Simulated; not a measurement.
SiC: a jump of Na

Computed with DFT PBE, scalar-relativistic, plane waves, PAW. Run with 420 eV cutoff, 2×2×2 k-mesh, Gaussian smearing of 0.02 eV, no spin polarisation.

Host crystal, relaxed:

```yaml
crystal:
  lattice:
    - [3.09194, 0.00000, 0.00000]
    - [-1.54597, 2.67770, 0.00000]
    - [0.00000, 0.00000, 5.07429]
  atoms:
    - { symbol: Si, position: [0.33333, 0.66667, 0.49958] }
    - { symbol: Si, position: [0.66667, 0.33333, 0.99958] }
    - { symbol: C, position: [0.33333, 0.66667, 0.87542] }
    - { symbol: C, position: [0.66667, 0.33333, 0.37542] }
```

In a supercell of 32 host sites with charge +1, interstitial Na hops to an equivalent place, moving 2.54 Å between the relaxed ends. Climbing-image nudged elastic band at fixed cell with images 0 (start) to 6 (end), the path measured over all atoms, converged to 0.05 eV/Å; the order of the saddle wasn't checked, and the small cell leaves errors of about a tenth of an eV.

Supercell rows in host cell vectors: 2 0 0; 0 2 0; 0 0 2. Na was set at (0.000, 0.000, 0.208) of the host cell.

At the relaxed start Na has 3 C at 2.07 Å, 3 Si at 2.18 Å.

(1) What barrier does the band give, and what surrounds the atom at the top?

Results:

(1) 4.20 eV at image 3, where Na has 3 C at 1.93 Å, 3 Si at 2.03 Å.

Cost: 1 run of about 7.7 core-minutes, on Arm Neoverse V1 (shared hosts).